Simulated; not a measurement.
**La on a Gd site in Gd2CCl, calculated**

Level of theory: PBEsol, collinear spin, scalar-relativistic; plane waves to 420 eV (PAW set soft_2), k-mesh 4×4×4.

The relaxed host crystal (no gap at this level of theory):

```
C Cl Gd
1.0
     1.82251    1.05222    6.68280
    -1.82251    1.05222    6.68280
     0.00000   -2.10445    6.68280
C Cl Gd
1 1 2
Direct
  0.50000 0.50000 0.50000
  0.00000 0.00000 0.00000
  0.76841 0.76841 0.76841
  0.23159 0.23159 0.23159
```

Supercell of 16 atoms, rows of the matrix [[2,0,-2],[0,2,-2],[1,1,-1]] times the cell vectors; La on a Gd site at (0.768, 0.768, 0.768) in fractions of the cell above. Atoms are relaxed at the host's cell, from a start shaken by 0.03 Å near the defect. The cell loses 1 of its 8 Gd, so this is a heavily doped crystal.

Distances from the La atom (Å), by shell of the perfect crystal:

| shell | perfect crystal | relaxed, charge 0 |
| --- | --- | --- |
| 3 C | 2.47 | 2.57 |
| 3 Cl | 2.93 | 2.95 |

| charge | moment of the cell (μB) | moment on La (μB) | 4f electrons on La | gap of the cell on the mesh (eV) |
| --- | --- | --- | --- | --- |
| 0 | 49.52 | 0.01 | 0.2 | 0.00 |

Formation energy of the neutral defect: 0.35 eV, taking atoms from and to the elements' standard states (no corrections for gases), so it belongs to those chemical potentials alone.

Relaxed cell at charge 0:

```
Gd2CCl La_Gd charge 0
1.0
     3.6450    6.3133    0.0000
    -3.6450    6.3133    0.0000
     0.0000    4.2089    6.6828
C Cl La Gd
4 4 1 7
Direct
  0.4988 0.4983 0.5040
  0.5027 0.9950 0.5066
  0.9956 0.5022 0.5066
  0.9955 0.9950 0.5066
  0.9990 0.9986 0.0032
  0.9898 0.5078 0.9940
  0.5083 0.9893 0.9940
  0.5083 0.5078 0.9940
  0.2364 0.2359 0.2913
  0.2303 0.7301 0.3088
  0.7306 0.2298 0.3088
  0.7306 0.7301 0.3088
  0.7675 0.7670 0.6978
  0.7679 0.2670 0.6975
  0.2676 0.7673 0.6975
  0.2675 0.2671 0.6975
```

Caveats: Gd without a U keeps its half-filled shell, but its 4f levels lie too near the Fermi level; open f or d shells may hold a state above the lowest; small supercell, so energies and levels can be off by tenths of an eV; one random start near the defect, so other minima are possible.

Wall-clock times, where recorded: PBEsol single point (16 atoms), 26 s; PBEsol cell relaxation (4 atoms), 40 s; PBEsol relaxation (16 atoms), 7.4 min. They ran on 8 threads of Arm Neoverse V2. Launch command: `dft run input.yaml --threads 8 --pin off --max-ram 14336MiB --backend cpu --events-out ev --progress --plain --runs-dir out`. Each time covers all that its run computed. The machines were shared, and the program was a development build.
